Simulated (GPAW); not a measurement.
Runs of GPAW 26.7.0 on Al. The structure is cubic, space group Fm-3m (No. 225). The conventional cell has a = 4.050 Å, b = 4.050 Å, c = 4.050 Å, α = 90.00°, β = 90.00°, γ = 90.00°. Al (site symmetry m-3m) is surrounded by 12 Al at 2.86 Å. 

| task | level | potentials or basis | cell | cutoff (eV) | smearing | eigensolver | optimizer | fmax | max steps | convergence | gap on the mesh (eV) | pressure (GPa) | V0 of scaled cells (Å³/atom) | relaxed volume (Å³/atom) | B0 (GPa) |
| --- | --- | --- | --- | --- | --- | --- | --- | --- | --- | --- | --- | --- | --- | --- | --- |
| relaxation of cell and atoms | BLYP+D3(BJ) | PAW data sets generated in the run's folder for this functional, pw | relaxed | 600 | fermi-dirac 0.05 eV | davidson | FIRE | 0.02 eV/Å | 40 | density=1e-05 forces=0.0001 | none | 0.2 | - | 15.47 | - |
| equation of state | revPBE+D3 | the program's PAW data sets (release 1.2.1) made for this functional, pw | as given | 600 | fermi-dirac 0.05 eV | - | - | - | - | - | - | - | 16.02 | - | 87 |
| phonons | PBEsol+D3(BJ) | PAW data sets generated in the run's folder for this functional, pw | as given | 510 | fermi-dirac 0.05 eV | - | - | - | - | density=1e-06 eigenstates=1e-09 | none | (a) | - | - | - |
| equation of state | BLYP | PAW data sets generated in the run's folder for this functional, pw | as given | 600 | fermi-dirac 0.05 eV | davidson | - | - | - | - | - | - | 17.38 | - | 59 |
| relaxation of cell and atoms | revPBE+D3(BJ) | the program's PAW data sets (release 1.2.1) made for this functional, pw | relaxed | 600 | fermi-dirac 0.05 eV | - | BFGS | 0.02 eV/Å | 100 | density=1e-05 forces=0.0001 | none | 0.0 | - | 15.49 | - |
| relaxation of cell and atoms | revPBE+D4 | the program's PAW data sets (release 1.2.1) made for this functional, pw | relaxed | 600 | fermi-dirac 0.05 eV | - | BFGS | 0.02 eV/Å | 100 | density=1e-05 forces=0.0001 | none | 0.0 | - | 15.70 | - |
| relaxation of cell and atoms | BLYP+D4 | PAW data sets generated in the run's folder for this functional, pw | relaxed | 600 | fermi-dirac 0.05 eV | davidson | FIRE | 0.02 eV/Å | 40 | density=1e-05 forces=0.0001 | none | 0.2 | - | (b) | - |

Alike in all rows: no spin polarisation; k mesh 11 × 11 × 11.

**Question.** Fill in the values left out.

**Answer.** (a) -4.9; (b) 15.81.

Caveats: pairwise dispersion overbinds metals, which lowers pressure and volume (some runs); the real-space grid changes only in steps as the cell moves (some runs); the cell is more than 3 GPa from zero pressure, which shifts response properties (some runs); the cutoff is short for stress and forces, so pressures can be off by a GPa or more (some runs); phonon bands are interpolated from a small supercell (some runs).

A gap of «none» marks a metal or a gap under the smearing width.

Wall-clock times: revPBE+D3(BJ) cell relaxation, 19 s; revPBE+D4 cell relaxation, 22 s; BLYP equation of state, 28 s; revPBE+D3 equation of state, 28 s; BLYP+D3(BJ) cell relaxation, 29 s; BLYP+D4 cell relaxation, 35 s; PBEsol+D3(BJ) phonon run, 81 s. They ran on one thread of Arm Neoverse V1 or Arm Neoverse V2. Each time covers all that its run computed. The hosts were shared with other jobs, which can slow a run.
